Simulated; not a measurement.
Input of a run:

input.yaml

```yaml
crystal:
  lattice:
    - [0.0, 2.179, 2.179]
    - [2.179, 0.0, 2.179]
    - [2.179, 2.179, 0.0]
  atoms:
    - { symbol: Si, position: [0.0, 0.0, 0.0] }
    - { symbol: C, position: [0.75, 0.75, 0.75] }
hamiltonian:
  xc: pbe
  pseudopotentials: { kind: paw }
kpoints:
  mp_grid: { grid: [9, 9, 9] }
scf:
  occupations: { method: fixed }
output:
  forces: true
  stress: true
elastic:
  mode: relaxed_ion
  stencil: two_point
```

Potentials or basis: built-in PAW.

Command:

```console
$ dft run input.yaml --threads 2 --pin off --max-ram 5120MiB --backend cpu --events-out ev --progress --plain --runs-dir out
```

Task: What does it give for the elastic constants C11, C12, C44?

Result: 396, 140, 245 GPa.

Task: Estimate the Voigt bulk modulus.

Result: 225 GPa.

Task: What does it give for the band gap on the k mesh?

Result: 1.50 eV, indirect (least direct gap 4.62 eV).

Task: Predict the pressure.

Result: 3.3 GPa.

Elastic tensor in Voigt notation (GPa, in the Cartesian axes of the cell as first typed):
```
396 140 140   0   0   0
140 396 140   0   0   0
140 140 396   0   0   0
  0   0   0 245   0   0
  0   0   0   0 245   0
  0   0   0   0   0 245
```

Caveat: the cell is more than 3 GPa from zero pressure, which shifts response properties; odd divisions of the mesh miss points on the zone boundary, where band edges often lie, so the gap on the mesh can be too wide.

The gap isn't set beside the measured one, since this odd mesh misses points on the zone boundary.

Run time: the PBE elastic-constant run behind this (2 atoms in its input) took 11 s of wall time on 2 threads of Arm Neoverse V1, with a peak memory of 0.31 GiB. The host was shared with other jobs. The program was a development build.
